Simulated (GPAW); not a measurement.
The system is Al3Cu.

```
Cu Al
1.0
     3.92415    0.00000    0.00000
     0.00000    3.92415    0.00000
     0.00000    0.00000    3.92415
Cu Al
1 3
Direct
  0.00000 0.00000 0.00000
  0.50000 0.50000 0.00000
  0.50000 0.00000 0.50000
  0.00000 0.50000 0.50000
```

The cell comes from a database or a generator and needn't be the stable form of this composition.

| Item | Value |
| --- | --- |
| Program | GPAW 26.7.0 |
| Task | relaxation of cell and atoms |
| Functional | PBEsol |
| Potentials or basis | PAW data sets generated in the run's folder for this functional |
| Cutoff | 600 eV |
| Basis | pw |
| k mesh | 7 × 7 × 7 |
| Occupations | fermi-dirac, width 0.05 eV |
| Spin | no spin polarisation |

At the start: pressure -2.0 GPa; volume 15.11 Å³/atom.

Where does the relaxation end?

Over 3 steps the energy falls by 2.1 meV/atom and the volume is 14.78 Å³/atom (-2.1 %); space group Pm-3m (No. 221, to 0.05 Å).

The path:
| step | energy change (eV) | largest force (eV/Å) | pressure (GPa) | volume (Å³) |
| --- | --- | --- | --- | --- |
| 1 | 0.0000 | 0.0000 | -2.05 | 60.43 |
| 2 | -0.0015 | 0.0000 | -1.86 | 60.30 |
| 3 | -0.0082 | 0.0000 | 0.05 | 59.13 |

Final structure:
```
Cu Al
1.0
     3.89584    0.00000    0.00000
     0.00000    3.89584    0.00000
     0.00000    0.00000    3.89584
Cu Al
1 3
Cartesian
  0.0000 0.0000 0.0000
  1.9479 1.9479 0.0000
  1.9479 0.0000 1.9479
  0.0000 1.9479 1.9479
```

Caveat: with this Cu data set, volumes or pressures lay over 1.5 % or 2 GPa off other programs in two to four cells of ten; the real-space grid changes only in steps as the cell moves.

The PBEsol cell relaxation behind this (4 atoms in its input) took 66 s of wall time on one thread of Arm Neoverse V1. The host was shared with other jobs, which can slow a run.
